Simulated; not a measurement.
# ZrNbN2: what symmetry allows forces and stress to be

```yaml
crystal:
  lattice:
    - [1.62899, 0.94050, 5.07333]
    - [-1.62899, 0.94050, 5.07333]
    - [0.00000, -1.88100, 5.07333]
  atoms:
    - { symbol: Zr, position: [0.50000, 0.50000, 0.50000] }
    - { symbol: Nb, position: [0.00000, 0.00000, 0.00000] }
    - { symbol: N, position: [0.74648, 0.74648, 0.74648] }
    - { symbol: N, position: [0.25352, 0.25352, 0.25352] }
```

The calculation used an electronic-structure code, DFT PBE, scalar-relativistic, plane waves, PAW.

Plane waves to 420 eV, a k mesh through Γ of 15×15×15 on the computed 4-atom cell and Gaussian smearing (0.10 eV); no spin polarisation.

This distorted cell has space group R-3m, with 12 operations.

Q: Without a calculation: in which directions can each atom feel a force?

A: A force must be left unchanged by every operation that keeps its atom in place, so it lies in the space that those operations leave fixed. Atoms that the group maps onto each other feel forces of one size.
```csv
atom,site symmetry,operations at the site,equivalent to atom,allowed force (Cartesian)
Zr1,-3m,12,1,none
Nb2,-3m,12,2,none
N3,3m,6,3,"along (0.00, 0.00, 1.00)"
N4,3m,6,3,"along (0.00, 0.00, 1.00)"
```

That leaves 1 independent force component of 12. A relaxation in this cell that keeps the symmetry moves the atoms in these directions alone.

Q: And the stress tensor?

A: It must be invariant under the point group, which leaves 2 independent components: yz, xz, xy vanish; xx = yy.

Q: Do the computed values obey this?

A: Yes. Forces (eV/Å):
```
Zr1  0.000  0.000  0.000
Nb2  0.000  0.000  0.000
N3   0.000  0.000  0.427
N4   0.000  0.000 -0.427
```

Stress (GPa, compression positive, xx yy zz yz xz xy): -8.36 -8.36 0.54 0.00 0.00 0.00. The program imposes the same operations on density, forces and stress, so this confirms the analysis and is no independent test of the calculation.

Spin polarisation was left out, and a magnetic state may lie lower.

Time and hardware: the PBE single point behind this (4 atoms in its input) took 9.4 s of wall time on one thread (processor not recorded). The program was a development build.
